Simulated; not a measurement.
Wanted: the native input for a run.

| Item | Value |
| --- | --- |
| Task | relaxation of cell and atoms |
| Functional | LDA |
| Potentials or basis | built-in PAW |
| Cutoff | 420 eV (not typed: the program's choice for these potentials) |
| k mesh | 10 × 10 × 10 |
| Occupations | fermi-dirac, width 0.05 eV |
| Spin | collinear spin, ferromagnetic start |
| Starting moments | [1.0, 1.0, 0.0, 0.0, 0.0] μB |

Crystal: KNi2S2.

```
Ni K S
1.0
    -1.89550    1.89550    6.41450
     1.89550   -1.89550    6.41450
     1.89550    1.89550   -6.41450
Ni K S
2 1 2
Direct
  0.25000 0.75000 0.50000
  0.75000 0.25000 0.50000
  0.00000 0.00000 0.00000
  0.64000 0.64000 0.00000
  0.36000 0.36000 0.00000
```

The input as run:

input.yaml

```yaml
crystal:
  lattice:
    - [-1.8955, 1.8955, 6.4145]
    - [1.8955, -1.8955, 6.4145]
    - [1.8955, 1.8955, -6.4145]
  atoms:
    - { symbol: Ni, position: [0.25, 0.75, 0.5], spin: 1.0 }
    - { symbol: Ni, position: [0.75, 0.25, 0.5], spin: 1.0 }
    - { symbol: K, position: [0.0, 0.0, 0.0] }
    - { symbol: S, position: [0.64, 0.64, 0.0] }
    - { symbol: S, position: [0.36, 0.36, 0.0] }
hamiltonian:
  xc: lda
  pseudopotentials: { kind: paw }
magnetization:
  spin_polarized: true
kpoints:
  mp_grid: { grid: [10, 10, 10] }
scf:
  occupations: { method: fermi_dirac, width: 0.05 }
output:
  forces: true
  stress: true
  write_density: true
  write_potential: true
  elf: true
  volumetric_format: npy
relax:
  f_tol: 0.01
  max_steps: 40
  cell: { stress_tol: 0.05 }
```

Potentials or basis: built-in PAW.

Command:

```bash
$ dft run input.yaml --threads 2 --pin off --max-ram 5632MiB --backend cpu --events-out ev --progress --plain --runs-dir out
```

Results of the run:

The relaxed volume is 16.38 Å³/atom, the relaxed cell is a = 6.549 Å, b = 6.549 Å, c = 6.549 Å, α = 147.25°, β = 147.25°, γ = 47.00° and the space group after relaxing (to 0.05 Å) is I4/mmm (No. 139). The energy gained by relaxing is 138.7 meV/atom and the ionic steps are 8. The pressure after relaxing is 0.0 GPa. The band gap on the k mesh is none (metal or under the smearing width). The net moment is 0.00 μB per cell and the absolute moment is 0.00 μB per cell.

Caveat: the plane-wave basis is chosen anew once the cell has moved, so the energies of steps on either side of that aren't comparable; the volume moved by -11 % from the deposited cell, more than functionals usually miss; the PAW data sets come from PBE, with cores solved anew for the run's functional, which leaves a small shift of forces and pressure; the starting moments weren't kept.

Run time: 2.5 min on 2 threads of Intel(R) Xeon(R) Platinum 8375C CPU @ 2.90GHz (Ice Lake) (shared host), peak memory 0.81 GiB.
